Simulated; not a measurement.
**YbZn, a database entry at a rescaled volume**

```xyz
2
Lattice="3.6872 0.0000 0.0000 0.0000 3.6872 0.0000 0.0000 0.0000 3.6872" Properties=species:S:1:pos:R:3 pbc="T T T"
Zn    1.8436    1.8436    1.8436
Yb    0.0000    0.0000    0.0000
```

Single point with PBE, no spin polarisation. Cutoff 420 eV, PAW datasets, 6×6×6 Γ-centred k mesh, fermi-dirac filling (width 0.1 eV).

Formation energy: -0.30 eV an atom against the elements' usual phases (free molecules for gases, crystals otherwise, with no correction for O₂ or N₂), so it is bound against them; other compounds may still compete. Relaxing would lower it.
Stress: The pressure is -2.9 GPa (compression positive), so with the atoms held at these fractions the cell would first shrink.
Electronic structure: It is a metal, with about 1.8 states/eV a cell as the mean within 0.25 eV of the Fermi level, mostly Yb d (42 %) and Yb f (40 %).
Charges: Bader charges in e: Yb +1.10, Zn -1.10. In the mean Yb gives up most and Zn takes most.
Contacts: Zn–Yb at 3.19 Å: least valence density 0.12 e/Å³ and ELF 0.20 there. Zn–Zn at 3.69 Å: least valence density 0.10 e/Å³ and ELF 0.43 there. Yb–Yb at 3.69 Å: least valence density 0.07 e/Å³ and ELF 0.10 there. These are pseudo-fields; inside the PAW spheres they differ from the all-electron ones.

Origin: a database entry at a rescaled volume. Caveats: no spin polarisation, so a magnetic state may lie lower; f levels without a U or exact exchange are poorly placed.

Cost: the run behind this (2 atoms in its input) took 11 s on one thread (processor not recorded). The program was a development build.
